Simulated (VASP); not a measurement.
Write the native input for VASP 6.6.1 that does the following.

```yaml
Task: relaxation of cell and atoms
Functional: PBE
Potentials_or_basis: VASP PAW PBE potentials, release 64 (B, N)
Cutoff: 600 eV
k_mesh: 15 × 15 × 1
Occupations: gaussian, width 0.03 eV
Spin: no spin polarisation
Further_INCAR_settings: ALGO = Normal; EDIFF = 1e-06; IBRION = 2; EDIFFG = -0.01; NSW = 90; ISIF = 3
```

The structure of BN lies in POSCAR:

```
BN
1.0
    2.4982400000      0.0000000000      0.0000000000
   -1.2491200000      2.1635393000      0.0000000000
    0.0000000000      0.0000000000     24.6357000000
B N
3 3
Direct
    0.6666666700      0.3333333300      0.3653234900
    0.3333333300      0.6666666700      0.5000000000
    0.6666666700      0.3333333300      0.6346765100
    0.3333333300      0.6666666700      0.3653234900
    0.6666666700      0.3333333300      0.5000000000
    0.3333333300      0.6666666700      0.6346765100
```

The input as run:

INCAR

```
PREC = Accurate
ENCUT = 600
EDIFF = 1E-6
ISMEAR = 0
SIGMA = 0.03
LREAL = F
LASPH = T
NELM = 80
ALGO = Normal
ISIF = 3
LWAVE = F
LCHARG = F
GGA = PE
IBRION = 2
NSW = 90
EDIFFG = -0.01
LATTICE_CONSTRAINTS = .TRUE. .TRUE. .FALSE.
KPAR = 2
```

KPOINTS

```
Automatic mesh
0
Gamma
  15 15 1
```

Potentials or basis: VASP PAW PBE potentials, release 64 (B, N).

The run is started by

```console
$ cat potpaw_PBE.64/B/POTCAR potpaw_PBE.64/N/POTCAR > POTCAR
$ mpirun -np 2 vasp_std > vasp.out
```

It gave:

| Property | Result |
| --- | --- |
| Relaxed volume | 22.43 Å³/atom |
| Relaxed cell | a = 2.512 Å, b = 2.512 Å, c = 24.636 Å, α = 90.00°, β = 90.00°, γ = 120.00° |
| Space group after relaxing (to 0.05 Å) | P-6m2 (No. 187) |
| Energy gained by relaxing | 10.1 meV/atom |
| Ionic steps | 29 |
| Largest force after relaxing | 0.010 eV/Å |
| Band gap on the k mesh | 4.59 eV, indirect (least direct gap 4.66 eV) |

It took 8 min on 2 MPI ranks on Intel(R) Xeon(R) Platinum 8375C CPU @ 2.90GHz (Ice Lake) (shared host), peak memory 0.29 GiB a rank.
